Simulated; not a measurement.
Cell and atoms are relaxed with the symmetry kept. Start:

```
Be Au
1.0
     0.00000    3.04850    3.04850
     3.04850    0.00000    3.04850
     3.04850    3.04850    0.00000
Be Au
5 1
Direct
  0.62500 0.62500 0.62500
  0.12500 0.62500 0.62500
  0.62500 0.62500 0.12500
  0.62500 0.12500 0.62500
  0.25000 0.25000 0.25000
  0.00000 0.00000 0.00000
```

All numbers below come from DFT PBE, scalar-relativistic, plane waves, PAW.

Plane waves to 420 eV, a k mesh through Γ of 10×10×10 on the computed 6-atom cell and Gaussian smearing (0.10 eV); no spin polarisation.

Task: What does it relax to?

Result: The volume rises by 0.08 Å³/atom to 9.52 Å³/atom, and the energy falls by 0.4 meV/atom. Final structure:
```cif
data_structure
_symmetry_space_group_name_H-M 'F-43m'
_symmetry_Int_Tables_number 216
_cell_length_a 6.1133
_cell_length_b 6.1133
_cell_length_c 6.1133
_cell_angle_alpha 90.000
_cell_angle_beta 90.000
_cell_angle_gamma 90.000
_cell_volume 228.47
loop_
_atom_site_label
_atom_site_type_symbol
_atom_site_symmetry_multiplicity
_atom_site_Wyckoff_symbol
_atom_site_fract_x
_atom_site_fract_y
_atom_site_fract_z
_atom_site_occupancy
Be1 Be 16 e 0.12466 0.37534 0.12466 1
Be2 Be 4 d 0.25000 0.25000 0.75000 1
Au1 Au 4 a 0.00000 0.00000 0.00000 1
```

Spin–orbit coupling is left out, which can shift energies with elements as heavy as these.

A run of the PBE cell relaxation behind this (6 atoms in its input) needed 24 s of wall time on one thread of Arm Neoverse V1. The command was `dft run input.yaml --threads 1 --pin off --max-ram 2560MiB --backend cpu --events-out ev --progress --plain --runs-dir out`. The host was shared, and the program was a development build.
